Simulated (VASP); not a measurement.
# CsH (Pm-3m) in VASP: a series of runs

One crystal, CsH, is run at these levels: PBE; tasks: single point, relaxation of cell and atoms.

Everything below comes from runs of VASP 6.6.1. Logs are shortened: lines on timing, memory, paths and dates and some standing lists are left out, and cuts for length are marked.

## (1) Starting point

It takes space group Pm-3m (No. 221, cubic). The conventional cell has a = 3.854 Å, b = 3.854 Å, c = 3.854 Å, α = 90.00°, β = 90.00°, γ = 90.00°. Around Cs (site symmetry m-3m) lie 8 H at 3.34 Å. H (site symmetry m-3m) has 8 Cs at 3.34 Å as nearest neighbours.

The cell comes from a database or a generator and needn't be the stable form of this composition.

## (2) Single point, PBE

The input, INCAR:

```
SYSTEM = CsH
ALGO = Fast
EDIFF = 1E-6
ENCUT = 520
GGA = PE
ISIF = 2
ISMEAR = 0
LASPH = .TRUE.
LCHARG = .FALSE.
LREAL = .FALSE.
LWAVE = .FALSE.
NBANDS = 12
NELM = 100
PREC = Accurate
SIGMA = 0.01
```

The input, KPOINTS:

```
k-points
0
G
  5 5 5
  0 0 0
```

The input, POSCAR:

```
CsH
1.0
    3.8537957128      0.0000000000      0.0000000000
    0.0000000000      3.8537957128      0.0000000000
    0.0000000000      0.0000000000      3.8537957128
Cs H
1 1
Direct
    0.0000000000      0.0000000000      0.0000000000
    0.5000000000      0.5000000000      0.5000000000
```

Potentials or basis: VASP PAW PBE potentials, release 64 (Cs_sv, H).

On the command line:

```bash
cat potpaw_PBE.64/Cs_sv/POTCAR potpaw_PBE.64/H/POTCAR > POTCAR
mpirun -np 1 vasp_std > vasp.out
```

OUTCAR:

```text
SYSTEM = CsH
   EDIFF = 1E-6
   ENCUT = 520
   GGA = PE
   ISIF = 2
   ISMEAR = 0
   LASPH = .TRUE.
   LREAL = .FALSE.
   NELM = 100
   PREC = Accurate

 ion  position               nearest neighbor table
   1  0.000  0.000  0.000-
   2  0.500  0.500  0.500-

  LATTYP: Found a simple cubic cell.
 ALAT       =     3.8537957128

  Lattice vectors:

 A1 = (   3.8537957128,   0.0000000000,   0.0000000000)
 A2 = (   0.0000000000,   3.8537957128,   0.0000000000)
 A3 = (   0.0000000000,   0.0000000000,   3.8537957128)

Analysis of symmetry for initial positions (statically):
=====================================================================
 Subroutine PRICEL returns:
 Original cell was already a primitive cell.

 Routine SETGRP: Setting up the symmetry group for a
 simple cubic supercell.

 Subroutine GETGRP returns: Found 48 space group operations
 (whereof 48 operations were pure point group operations)
 out of a pool of 48 trial point group operations.

The static configuration has the point symmetry O_h .

Analysis of symmetry for dynamics (positions and initial velocities):
=====================================================================
 Subroutine PRICEL returns:
 Original cell was already a primitive cell.

 Routine SETGRP: Setting up the symmetry group for a
 simple cubic supercell.

 Subroutine GETGRP returns: Found 48 space group operations
 (whereof 48 operations were pure point group operations)
 out of a pool of 48 trial point group operations.

The dynamic configuration has the point symmetry O_h .

 Subroutine INISYM returns: Found 48 space group operations
 (whereof 48 operations are pure point group operations),
 and found     1 'primitive' translations

----------------------------------------------------------------------------------------

                                     Primitive cell

  volume of cell :      57.2356

  direct lattice vectors                    reciprocal lattice vectors
     3.853795713  0.000000000  0.000000000     0.259484434  0.000000000  0.000000000
     0.000000000  3.853795713  0.000000000     0.000000000  0.259484434  0.000000000
     0.000000000  0.000000000  3.853795713     0.000000000  0.000000000  0.259484434

  length of vectors
     3.853795713  3.853795713  3.853795713     0.259484434  0.259484434  0.259484434

  position of ions in fractional coordinates (direct lattice)
     0.000000000  0.000000000  0.000000000
     0.500000000  0.500000000  0.500000000

  ion indices of the primitive-cell ions
   primitive index   ion index
                 1           1
                 2           2

----------------------------------------------------------------------------------------

 KPOINTS: k-points

Automatic generation of k-mesh.
 Grid dimensions read from file:
 generate k-points for:    5    5    5

 Generating k-lattice:

  Cartesian coordinates                     Fractional coordinates (reciprocal lattice)
     0.051896887  0.000000000  0.000000000     0.200000000  0.000000000  0.000000000
     0.000000000  0.051896887  0.000000000     0.000000000  0.200000000  0.000000000
     0.000000000  0.000000000  0.051896887     0.000000000  0.000000000  0.200000000

  Length of vectors
     0.051896887  0.051896887  0.051896887

  Shift w.r.t. Gamma in fractional coordinates (k-lattice)
     0.000000000  0.000000000  0.000000000

 Subroutine IBZKPT returns following result:
 ===========================================

 Found     10 irreducible k-points:

 Following reciprocal coordinates:
            Coordinates               Weight
  0.000000  0.000000  0.000000      1.000000
  0.200000  0.000000  0.000000      6.000000
  0.400000  0.000000  0.000000      6.000000
  0.200000  0.200000  0.000000     12.000000
  0.400000  0.200000  0.000000     24.000000
  0.400000  0.400000  0.000000     12.000000
  0.200000  0.200000  0.200000      8.000000
  0.400000  0.200000  0.200000     24.000000
  0.400000  0.400000  0.200000     24.000000
  0.400000  0.400000  0.400000      8.000000
   k-points           NKPTS =     10   k-points in BZ     NKDIM =     10   number of bands    NBANDS=     12
   number of dos      NEDOS =    301   number of ions     NIONS =      2
   total plane-waves  NPLWV =  27000
   dimension x,y,z NGX =    30 NGY =   30 NGZ =   30
   dimension x,y,z NGXF=    60 NGYF=   60 NGZF=   60
   ions per type =               1   1
   NGX,Y,Z   is equivalent  to a cutoff of  12.94, 12.94, 12.94 a.u.
   NGXF,Y,Z  is equivalent  to a cutoff of  25.88, 25.88, 25.88 a.u.
 SYSTEM =  CsH
   PREC   = accura    normal or accurate (medium, high low for compatibility)
   ISTART =      0    job   : 0-new  1-cont  2-samecut
   ICHARG =      2    charge: 1-file 2-atom 10-const
   ISPIN  =      1    spin polarized calculation?
   LNONCOLLINEAR =      F non collinear calculations
   LSORBIT =      F    spin-orbit coupling
   LASPH  =      T    aspherical Exc in radial PAW
   ENCUT  =  520.0 eV  38.22 Ry    6.18 a.u.   7.17  7.17  7.17*2*pi/ulx,y,z
   NELM   =    100;   NELMIN=  2; NELMDL= -5     # of ELM steps
   EDIFF  = 0.1E-05   stopping-criterion for ELM
   LREAL  =      F    real-space projection
   EDIFFG = 0.1E-04   stopping-criterion for IOM
   NSW    =      0    number of steps for IOM
   IBRION =     -1    ionic relax: 0-MD 1-quasi-New 2-CG
   NFREE  =      0    steps in history (QN), initial steepest desc. (CG)
   ISIF   =      2    stress and relaxation
   ISYM   =      2    0-nonsym 1-usesym 2-fastsym
   POTIM  = 0.5000    time-step for ionic-motion
   TEBEG  =    0.0;   TEEND  =   0.0 temperature during run
   PSTRESS=    0.0 pullay stress
   NELECT =      10.0000    total number of electrons
   NUPDOWN=      -1.0000    fix difference up-down
   EMIN   =  10.00;   EMAX   =-10.00  energy-range for DOS
   EFERMI =   0.00;   METHOD = LEGACY
   ISMEAR =     0;   SIGMA  =   0.01  broadening in eV -4-tet -1-fermi 0-gaus
   EFERMI_NEDOS =   21; number of points for ismear=-14 and -15
   IALGO  =     68    algorithm
   IMIX   =      4    mixing-type and parameters
     AMIX     =   0.40;   BMIX     =  1.00
     AMIX_MAG =   1.60;   BMIX_MAG =  1.00
  volume/ion in A,a.u.               =      28.62       193.12
  Fermi-wavevector in a.u.,A,eV,Ry     =   0.915207  1.729491 11.396300  0.837604
  Thomas-Fermi vector in A             =   2.039922
   LORBIT       =      0    0 simple, 1 ext, 2 COOP (PROOUT), +10 PAW based schemes
   GGA     = PE    functional components
   LHFCALC =     F    Hartree Fock is set to
   AEXX    =    0.0000 exact exchange contribution
   IVDW    =     0    specifies the selected vdW correction
   LEPSILON=     F    determine dielectric tensor
   LRPA    =     F    only Hartree local field effects (RPA)
 non-spin polarized calculation
 RMM-DIIS sequential band-by-band and
 Gauss-broadening in eV      SIGMA  =   0.01
  energy-cutoff  :      520.00
  volume of cell :       57.24
 maximum number of plane-waves:      1558
 NGX is ok and might be reduce to    30
   NGX = 15   NGY = 15   NGZ = 15

 number of electron      10.0000003 magnetization

 Free energy of the ion-electron system (eV)
  ---------------------------------------------------
  ext. energy  EPLUGINS =         0.00000000
  ---------------------------------------------------
  free energy    TOTEN  =        -4.44785266 eV

  energy without entropy =       -4.44785266  energy(sigma->0) =       -4.44785266

 E-fermi :   0.3355     XC(G=0):  -7.8312

 val. band max:        0.2203546977   @ k =   0.4000   0.4000   0.4000
 cond. band min:       3.4707536612   @ k =   0.4000   0.0000   0.0000
 fundamental gap:      3.2503989635
 Fermi energy:         0.3354547064

 k-point     1 :       0.0000    0.0000    0.0000
  band No.  band energies     occupation
      1     -21.2530      2.00000
      2      -7.3814      2.00000
      3      -7.3814      2.00000
      4      -7.3814      2.00000
      5      -1.3528      2.00000
      6       3.9508      0.00000
      7       3.9508      0.00000
      8       7.5321      0.00000
      9       9.8198      0.00000
     10       9.8200      0.00000
     11       9.8235      0.00000
     12      10.8443      0.00000

 k-point     2 :       0.2000    0.0000    0.0000
  band No.  band energies     occupation
      1     -21.2052      2.00000
      2      -7.9340      2.00000
      3      -7.3332      2.00000
      4      -7.3332      2.00000
      5      -0.8294      2.00000
      6       4.1738      0.00000
      7       4.4098      0.00000
      8       7.0966      0.00000
      9       8.0759      0.00000
     10       8.0759      0.00000
     11       9.9524      0.00000
     12      11.5588      0.00000

 k-point     3 :       0.4000    0.0000    0.0000
  band No.  band energies     occupation
      1     -21.1258      2.00000
      2      -8.6743      2.00000
      3      -7.2528      2.00000
      4      -7.2528      2.00000
      5       0.1037      2.00000
      6       3.4708      0.00000
      7       4.6190      0.00000
      8       6.7903      0.00000
      9       6.7903      0.00000
     10       9.5851      0.00000
     11      10.1907      0.00000
     12      10.4746      0.00000

 k-point     4 :       0.2000    0.2000    0.0000
  band No.  band energies     occupation
      1     -21.1583      2.00000
      2      -7.9108      2.00000
      3      -7.8146      2.00000
      4      -7.2863      2.00000
      5      -0.4922      2.00000
      6       4.2867      0.00000
      7       5.2307      0.00000
      8       6.3118      0.00000
      9       7.9988      0.00000
     10       8.0742      0.00000
     11       8.7668      0.00000
     12      10.3553      0.00000

 k-point     5 :       0.4000    0.2000    0.0000
  band No.  band energies     occupation
      1     -21.0801      2.00000
      2      -8.5835      2.00000
      3      -7.7426      2.00000
      4      -7.2084      2.00000
      5      -0.0500      2.00000
      6       3.9676      0.00000
      7       5.5192      0.00000
      8       6.3546      0.00000
      9       7.0320      0.00000
     10       8.8545      0.00000
     11       9.1376      0.00000
     12      10.8638      0.00000

 k-point     6 :       0.4000    0.4000    0.0000
  band No.  band energies     occupation
      1     -21.0042      2.00000
      2      -8.4395      2.00000
      3      -8.4096      2.00000
      4      -7.1347      2.00000
      5      -0.4277      2.00000
      6       4.6117      0.00000
      7       6.4149      0.00000
      8       7.1115      0.00000
      9       7.4752      0.00000
     10       7.6634      0.00000
     11       8.0382      0.00000
     12      10.8527      0.00000

 k-point     7 :       0.2000    0.2000    0.2000
  band No.  band energies     occupation
      1     -21.1120      2.00000
      2      -7.8762      2.00000
      3      -7.7570      2.00000
      4      -7.7570      2.00000
      5      -0.2866      2.00000
      6       5.2949      0.00000
      7       5.2949      0.00000
      8       6.1420      0.00000
      9       7.0213      0.00000
     10       7.0213      0.00000
     11       8.5787      0.00000
     12      12.6140      0.00000

 k-point     8 :       0.4000    0.2000    0.2000
  band No.  band energies     occupation
      1     -21.0350      2.00000
      2      -8.4995      2.00000
      3      -7.7110      2.00000
      4      -7.6603      2.00000
      5      -0.0669      2.00000
      6       4.8200      0.00000
      7       5.0355      0.00000
      8       6.1955      0.00000
      9       7.3184      0.00000
     10       7.7321      0.00000
     11       8.7319      0.00000
     12      11.9199      0.00000

 k-point     9 :       0.4000    0.4000    0.2000
  band No.  band energies     occupation
      1     -20.9601      2.00000
      2      -8.3669      2.00000
      3      -8.3412      2.00000
      4      -7.5902      2.00000
      5      -0.2057      2.00000
      6       4.6198      0.00000
      7       5.0851      0.00000
      8       6.1449      0.00000
      9       6.5825      0.00000
     10       9.1549      0.00000
     11       9.1555      0.00000
     12      12.0757      0.00000

 k-point    10 :       0.4000    0.4000    0.4000
  band No.  band energies     occupation
      1     -20.8868      2.00000
      2      -8.2509      2.00000
      3      -8.2256      2.00000
      4      -8.2256      2.00000
      5       0.2204      2.00000
      6       3.7092      0.00000
      7       3.7092      0.00000
      8       4.5362      0.00000
      9       9.7131      0.00000
     10       9.7132      0.00000
     11      10.2062      0.00000
     12      14.0848      0.00000

------------------------ aborting loop because EDIFF is reached ----------------------------------------

  FORCE on cell =-STRESS in cart. coord.  units (eV):
  Direction    XX          YY          ZZ          XY          YZ          ZX
  --------------------------------------------------------------------------------------
  -------------------------------------------------------------------------------------
  Total        0.0200579      0.0200579      0.0200579     -0.0000000     -0.0000000      0.0000000
  in kB        0.5614743      0.5614743      0.5614743     -0.0000000     -0.0000000      0.0000000
  external PRESSURE =       0.5614743 kB  Pullay stress =       0.0000000 kB

 VOLUME and BASIS-vectors are now :
 -----------------------------------------------------------------------------
  energy-cutoff  :      520.00
  volume of cell :       57.24
      direct lattice vectors                 reciprocal lattice vectors
     3.853795713  0.000000000  0.000000000     0.259484434  0.000000000  0.000000000
     0.000000000  3.853795713  0.000000000     0.000000000  0.259484434  0.000000000
     0.000000000  0.000000000  3.853795713     0.000000000  0.000000000  0.259484434

 POSITION                                       TOTAL-FORCE (eV/Angst)
 -----------------------------------------------------------------------------------
      0.00000      0.00000      0.00000         0.000000      0.000000      0.000000
      1.92690      1.92690      1.92690         0.000000      0.000000      0.000000
 -----------------------------------------------------------------------------------
    total drift:                               -0.000000     -0.000000      0.000000

  FREE ENERGIE OF THE ION-ELECTRON SYSTEM (eV)
  ---------------------------------------------------
  free  energy   TOTEN  =        -4.4478526580 eV

  energy  without entropy=       -4.4478526580  energy(sigma->0) =       -4.44785266
```

Wall time 4.4 s (1 thread of AMD EPYC 9R45 (Zen 5), shared host); peak memory 0.13 GiB.

Results:

```yaml
Free_energy: -4.4479 eV
Pressure: 0.1 GPa
Band_gap_on_the_k_mesh: 3.25 eV, indirect (least direct gap 3.37 eV)
```

Levels at points of the mesh, in eV from the valence-band top:
| k point | band 1 | band 2 | band 3 | band 4 | band 5 | band 6 | band 7 | band 8 | band 9 | band 10 |
| --- | --- | --- | --- | --- | --- | --- | --- | --- | --- | --- |
| (0.00, 0.00, 0.00) | -21.47 | -7.60 | -7.60 | -7.60 | -1.57 | 3.73 | 3.73 | 7.31 | 9.60 | 9.60 |

Caveat: spin-orbit coupling is left out, which moves the levels of the heavy elements; an odd mesh through Γ misses points on the zone boundary, where band edges often lie.

## (3) Relaxation of cell and atoms, PBE

This run uses another cell than the first one, of 27.84 Å³/atom, 0.973 times its volume.

The input, INCAR:

```
SYSTEM = CsH
PREC = Accurate ; ENCUT = 600
EDIFF = 1E-7 ; ISMEAR = 0
SIGMA = 0.01 ; LREAL = .FALSE.
LASPH = .TRUE. ; NELM = 100
ALGO = Normal ; ISIF = 3
LWAVE = .FALSE. ; LCHARG = .FALSE.
GGA = PE ; IBRION = 2
NSW = 50 ; EDIFFG = -0.01
```

The input, KPOINTS:

```
Automatic mesh
0
G
  5 5 5
  0 0 0
```

The input, POSCAR:

```
CsH
1.0
    3.8184090000      0.0000000000      0.0000000000
    0.0000000000      3.8184090000      0.0000000000
    0.0000000000      0.0000000000      3.8184090000
Cs H
1 1
Direct
    0.0000000000      0.0000000000      0.0000000000
    0.5000000000      0.5000000000      0.5000000000
```

Potentials or basis: VASP PAW PBE potentials, release 64 (Cs_sv, H).

On the command line:

```bash
cat potpaw_PBE.64/Cs_sv/POTCAR potpaw_PBE.64/H/POTCAR > POTCAR
mpirun -np 1 vasp_std > vasp.out
```

Wall time 10 s (1 thread of AMD EPYC 9R45 (Zen 5), shared host); peak memory 0.15 GiB.

The run converged. Its results:

```
Free energy                            : -4.4478 eV
Relaxed volume                         : 28.85 Å³/atom
Relaxed cell                           : a = 3.864 Å, b = 3.864 Å, c = 3.864 Å, α = 90.00°, β = 90.00°, γ = 90.00°
Space group after relaxing (to 0.05 Å) : Pm-3m (No. 221)
Energy gained by relaxing              : 1.2 meV/atom
Ionic steps                            : 3
Pressure after relaxing                : 0.0 GPa
Band gap on the k mesh                 : 3.23 eV, indirect (least direct gap 3.36 eV)
```

Step by step:
```tsv
step	energy change (eV)	largest force (eV/Å)	pressure (GPa)	volume (Å³)
1	0.0000	0.0000	0.42	55.67
2	-0.0013	0.0000	0.28	56.27
3	-0.0024	0.0000	-0.03	57.70
```

Final structure:
```cif
data_structure
_symmetry_space_group_name_H-M 'P 1'
_symmetry_Int_Tables_number 1
_cell_length_a 3.8641
_cell_length_b 3.8641
_cell_length_c 3.8641
_cell_angle_alpha 90.000
_cell_angle_beta 90.000
_cell_angle_gamma 90.000
_cell_volume 57.70
loop_
_atom_site_label
_atom_site_type_symbol
_atom_site_fract_x
_atom_site_fract_y
_atom_site_fract_z
_atom_site_occupancy
Cs1 Cs 0.00000 0.00000 0.00000 1
H1 H 0.50000 0.50000 0.50000 1
```

Levels at points of the mesh, in eV from the valence-band top:
| k point | band 3 | band 4 | band 5 | band 6 | band 7 | band 8 |
| --- | --- | --- | --- | --- | --- | --- |
| (0.00, 0.00, 0.00) | -7.63 | -7.63 | -1.57 | 3.73 | 3.73 | 7.25 |

Caveat: spin-orbit coupling is left out, which moves the levels of the heavy elements; an odd mesh through Γ misses points on the zone boundary, where band edges often lie.
